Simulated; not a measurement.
Defects and dopants in LaAl

Calculated with a plane-wave PAW code (scalar-relativistic, PAW set soft_2), not measured. The host crystal, relaxed (Kohn–Sham gap 0.00 eV):

```cif
data_structure
_symmetry_space_group_name_H-M 'P 1'
_symmetry_Int_Tables_number 1
_cell_length_a 6.0628
_cell_length_b 6.0628
_cell_length_c 5.6494
_cell_angle_alpha 90.000
_cell_angle_beta 90.000
_cell_angle_gamma 78.609
_cell_volume 203.57
loop_
_atom_site_label
_atom_site_type_symbol
_atom_site_fract_x
_atom_site_fract_y
_atom_site_fract_z
_atom_site_occupancy
Al1 Al 0.30651 0.69349 0.75000 1
Al2 Al 0.69349 0.30651 0.25000 1
Al3 Al 0.00000 0.00000 0.50000 1
Al4 Al 0.00000 0.00000 0.00000 1
La1 La 0.48743 0.15505 0.75000 1
La2 La 0.51257 0.84495 0.25000 1
La3 La 0.84495 0.51257 0.75000 1
La4 La 0.15505 0.48743 0.25000 1
```

Atoms are relaxed in small periodic supercells at the host's cell. Formation energies are those of the neutral defect, with atoms from and to the elements' standard states and no corrections; they are left out where an element with a U changes, an open 4f shell is known to end too high at times, atoms moved far or the cell holds a carrier in a band. Distances are those to the atoms of the nearest element, out to 1.25 times the shortest (mean and range); atoms of other elements can lie among them. They are left out where the atom moved off its site or the cell is too small to hold the shell. Moments under 0.05 μB aren't shown.

```csv
defect,method,host atoms,formation energy (eV),"nearest element, host → defect (Å)",notes
Li interstitial,PBEsol,32,1.40,–,d e
Yb on an Al site,PBEsol,32,1.74,2 Al: 2.75 → 2.99,a c d f
La vacancy,PBEsol,32,?,?,b
```

Notes: a, 4f shell without a U, which puts 4f levels too near the Fermi level; b, atoms kept the symmetry of the start, so a distorted state could lie lower; c, the moment set at the start was not kept; d, one start alone; e, one start site alone, and another structure may lie lower; f, open f or d shells may hold a state above the lowest.

Task: What does the calculation give for the withheld row?

Result: formation energy (eV): 2.21; nearest element, host → defect (Å): 8 Al: 3.36 (3.20 to 3.56) → 3.41 (3.18 to 3.69).

Among the PBEsol rows the formation energy rises in the order Li interstitial (1.40), Yb on an Al site (1.74), La vacancy (2.21).

Caveats: small cells.

Wall times, where recorded: PBEsol single point (3 runs, 32 atoms), 5.1 to 9.7 s each; PBEsol cell relaxation (3 runs, 8 atoms), 17 to 41 s each; PBEsol relaxation (3 runs, 31 to 33 atoms), 51 s to 4.1 min each. They ran on 8 threads of Intel Xeon 6975P-C (Granite Rapids) or Intel Xeon Platinum 8259CL (Skylake/Cascade Lake). Launch command: `dft run input.yaml --threads 8 --pin off --max-ram 14336MiB --backend cpu --events-out ev --progress --plain --runs-dir out`. Each time covers all that its run computed. The machines were shared, and the program was a development build.
